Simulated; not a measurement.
Starting structure, N2 put at a top In site (InP, Fm-3m (No. 225), (1 1 1) face):

```
CELL_PARAMETERS angstrom
3.86019 0.00000 0.00000
-1.93010 3.34302 0.00000
0.00000 0.00000 27.97958
ATOMIC_POSITIONS crystal
P 0.33333 0.66667 0.30379
In 0.66667 0.33333 0.36012
P 0.00000 0.00000 0.41644
In 0.33333 0.66667 0.47257
P 0.66667 0.33333 0.52930
In 0.00000 0.00000 0.58144
N 0.00000 0.00000 0.66508
N 0.00000 0.00000 0.70439
```

These are results of DFT PBEsol, scalar-relativistic, plane waves, PAW, not measurements. Settings: cutoff 420 eV, Γ-centred mesh 9×9×1 on the computed 8-atom cell, Gaussian smearing of 0.10 eV; no spin polarisation. The cell repeats along c with a dipole correction in the vacuum.

Atoms 1, 2, 3 (counted from 1) are held. The cell is fixed. Force threshold 0.03 eV/Å.

(1) Where does it end?

The end is the local minimum or symmetric point that this start leads to. The slab is only 7.9 Å thick, so the energy isn't converged with thickness.

Answers

(1) The energy falls by 0.617 eV in 16 steps, to:

```xyz
8
Lattice="3.8602 0.0000 0.0000 -1.9301 3.3430 0.0000 0.0000 0.0000 27.9796" Properties=species:S:1:pos:R:3 pbc="T T T"
P     0.0000    2.2287    8.5000
In    1.9301    1.1143   10.0759
P     0.0000    0.0000   11.6518
In    0.0000    2.2287   13.2230
P     1.9301    1.1143   14.8127
In    0.0000    0.0000   16.2678
N     0.0000    0.0000   20.8114
N     0.0000    0.0000   21.9116
```

The reference crystal is the rock-salt form of InP, which isn't its usual structure.

Cost: 1 run of about 6.4 core-minutes, on Arm Neoverse V1 (shared hosts).